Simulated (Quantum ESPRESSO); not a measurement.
**Au: equation of state with LDA**

The system is Au.

```
Au
1.0
     2.81549    0.00000    0.00000
    -0.01296    2.82018    0.00000
    -1.13789   -1.18541    4.92401
Au
2
Direct
  0.67286 0.66596 0.27405
  0.32714 0.33404 0.72594
```

This isn't the form of Au at room conditions, which is fcc.

```yaml
Program: Quantum ESPRESSO 7.5
Task: equation of state
Functional: LDA
Potentials_or_basis: GBRV 1.5 LDA
Cutoff: 612 eV
Density_cutoff: 4898 eV
k_mesh: 10 × 10 × 6
Occupations: fermi-dirac, width 0.05 eV
Spin: no spin polarisation
```

```yaml
Equilibrium_volume: "17.83 Å³/atom (rough: see the caveat)"
Bulk_modulus_at_fixed_shape_and_positions: 171 GPa (rough)
```

Energy against volume, from the lowest point:
| volume (Å³/atom) | energy (meV/atom) |
| --- | --- |
| 18.376 | 0.00 |
| 18.767 | 15.06 |
| 19.158 | 36.51 |
| 19.549 | 63.42 |
| 19.940 | 94.99 |
| 20.331 | 130.52 |
| 20.722 | 169.42 |

All runs of the series together: 4.5 min on 2 threads of Intel(R) Xeon(R) 6975P-C (Granite Rapids) (shared host).

Caveat: the minimum lies near or beyond the end of the volumes run; the cell was scaled at fixed shape and fractional positions, which overstates the stiffness of a crystal with free parameters, most of all of layers and chains. The run has no spin-orbit coupling, so splittings on Au are missing.
